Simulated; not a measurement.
# Property card for CuPd

These are results of DFT r2SCAN, scalar-relativistic, plane waves, PAW, not measurements.

Settings: cutoff 500 eV, Γ-centred mesh 14×14×14 on the computed 2-atom cell, Gaussian smearing of 0.10 eV; no spin polarisation.

The structure is relaxed at this level of theory with its symmetry kept. Whether it is the stable form of this composition wasn't checked.

It takes space group Pm-3m (No. 221, cubic). Conventional cell: a = 2.980 Å, b = 2.980 Å, c = 2.980 Å, α = 90.00°, β = 90.00°, γ = 90.00°. Cu (site symmetry m-3m) is surrounded by 8 Pd at 2.58 Å. Pd (site symmetry m-3m) is surrounded by 8 Cu at 2.58 Å.

| Property | Result |
| --- | --- |
| Volume per atom | 13.23 Å³ |
| Formation energy from the elements' standard states (uncorrected) | -0.125 eV/atom |
| Generalised Kohn–Sham band gap | none (metal) |
| Density of states at the Fermi level | 0.81 states/eV per cell |
| Löwdin character within 0.5 eV of the Fermi level | Pd 4d 56 %, Cu 3d 34 % |
| Bulk modulus | 173 GPa |
| Its pressure derivative | 5.3 |
| Bader charges (e) | Cu (1 in the cell) 0.26, Pd (1 in the cell) -0.26 |

Run times: 8 of the runs behind this took 10 to 54 s of wall time each (median 11 s), on one thread of Arm Neoverse N1 (where recorded). Among them: r2SCAN single point (5 runs), 10 to 38 s each; r2SCAN cell relaxation, 54 s. This isn't a like-for-like benchmark. Some hosts were shared, so the times are rough. The program was a development build.
